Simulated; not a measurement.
Runs of the program on NbPd2. It takes space group Immm (No. 71, orthorhombic). The conventional cell has a = 2.835 Å, b = 3.945 Å, c = 8.441 Å, α = 90.00°, β = 90.00°, γ = 90.00°. Around Pd (site symmetry mm2) lie 5 Nb at 2.81 Å and 7 Pd at 2.81 to 2.84 Å. Nb (site symmetry mmm) is surrounded by 10 Pd at 2.81 Å and 2 Nb at 2.84 Å. The cell comes from a database or a generator and needn't be the stable form of this composition.

```tsv
task	level	potentials or basis	spin	k mesh	cutoff (eV)	basis error allowed	pressure (GPa)	V0 of scaled cells (Å³/atom)	B0 (GPa)	largest force (eV/Å)
equation of state	LDA	all-electron LAPW, scalar-relativistic	off	11 × 11 × 11	-	0.002 eV/atom	-	(c)	240	-
equation of state	r2SCAN	all-electron LAPW, scalar-relativistic	off	11 × 11 × 11	-	0.002 eV/atom	-	(b)	211	-
band structure	PBEsol	all-electron LAPW, scalar-relativistic	off	11 × 11 × 11	237	0.002 eV/atom	-6.3	-	-	0.07
band structure	PBEsol	all-electron LAPW, scalar-relativistic	off	8 × 8 × 8	237	0.002 eV/atom	-6.5	-	-	(a)
single point	PBEsol	all-electron LAPW, scalar-relativistic	off	11 × 11 × 11	255	0.001 eV/atom	-6.3	-	-	0.07
band structure	LDA	all-electron LAPW, scalar-relativistic	off	11 × 11 × 11	236	0.002 eV/atom	-11.3	-	-	0.07
equation of state	PBEsol	all-electron LAPW, scalar-relativistic	off	11 × 11 × 11	-	0.001 eV/atom	-	15.26	222	-
band structure	r2SCAN	all-electron LAPW, scalar-relativistic	off	11 × 11 × 11	237	0.002 eV/atom	-2.0	-	-	0.03
band structure	PBEsol	all-electron LAPW, relativistic spinors	SOC, no magnetisation	8 × 8 × 8	237	0.002 eV/atom	-6.5	-	-	0.04
```

Alike in all rows: cell as given; smearing fermi-dirac 0.05 eV.

Q: Estimate the missing entries.

A: (a) 0.05; (b) 15.58; (c) 14.91.

Caveats: the cell was scaled at fixed shape and fractional positions, which overstates the stiffness of a crystal with free parameters, most of all of layers and chains (some runs); the k mesh is thin for a metal, which can move the energy by tens of meV per atom (some runs).

Not every run made on this cell is shown here.

Run times: 9 timed runs behind this (inputs of 3 atoms) took 27 s to 10 min of wall time each (median 94 s), on 2 threads of Arm Neoverse V2. Of these: PBEsol band structure (2 runs), 27 to 55 s each; LDA band structure, 52 s; PBEsol single point, 94 s; PBEsol band structure with spin-orbit coupling, 5.3 min; r2SCAN equation of state, 7.9 min; PBEsol equation of state, 10 min. The times give a sense of scale, and aren't a controlled comparison. The hosts were shared, and the program was a development build.
